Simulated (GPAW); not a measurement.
Input of a GPAW 26.7.0 run:

Contents of run.py:

```python
from ase import Atoms
from ase.calculators.mixing import SumCalculator
from ase.filters import FrechetCellFilter
from ase.io import write
from ase.optimize import BFGS
from dftd4.ase import DFTD4
from gpaw import GPAW, PW, setup_paths

setup_paths.insert(0, '.')

atoms = Atoms(['Pd', 'Pd'],
              cell=[[2.7836650458, 0.0, 0.0],
                    [-1.3918325229, 2.4107246453, 0.0],
                    [0.0, 0.0, 4.628893]],
              scaled_positions=[[0.3333333333, 0.6666666667, 0.25],
                                [0.6666666667, 0.3333333333, 0.75]],
              pbc=True)

calc = GPAW(mode=PW(600),
            xc='PBEsol',
            kpts={'size': (8, 8, 4), 'gamma': True},
            occupations={'name': 'fermi-dirac', 'width': 0.05},
            nbands=29,
            convergence={'density': 1e-05, 'forces': 0.0001},
            maxiter=150,
            txt='gpaw.txt')
atoms.calc = SumCalculator([calc, DFTD4(method='pbesol')])
opt = BFGS(FrechetCellFilter(atoms), trajectory='relax.traj', logfile='-')
done = opt.run(fmax=0.02, steps=60)
calc.write('gs.gpw')
write('result.traj', atoms)
print('Converged:', done)
print('Cell:', atoms.cell.cellpar().round(4))
print('Volume:', round(atoms.get_volume(), 4))
print(atoms.get_scaled_positions().round(5))
```

Potentials or basis: PAW data sets generated in the run's folder for this functional, pw.

The run is started by

```sh
$ gpaw-setup -f PBEsol Pd
$ OMP_NUM_THREADS=1 python run.py
```

What does it give for the band gap on the k mesh?

None (metal or under the smearing width).

Predict the relaxed cell.

a = 2.717 Å, b = 2.717 Å, c = 4.524 Å, α = 90.00°, β = 90.00°, γ = 120.00°.

Predict the space group after relaxing (to 0.05 Å).

P6_3/mmc (No. 194).

Estimate the dispersion energy per atom.

-0.292 eV.

Stress tensor (GPa, compression positive):
```
-0.18  0.00  0.00
 0.00 -0.18  0.00
 0.00  0.00  0.02
```

Caveat: the real-space grid changes only in steps as the cell moves; pairwise dispersion overbinds metals, which lowers pressure and volume.

Cost: the PBEsol+D4 cell relaxation behind this (2 atoms in its input) needed 73 s on one thread of Arm Neoverse V1. The host was shared, so the time is rough.
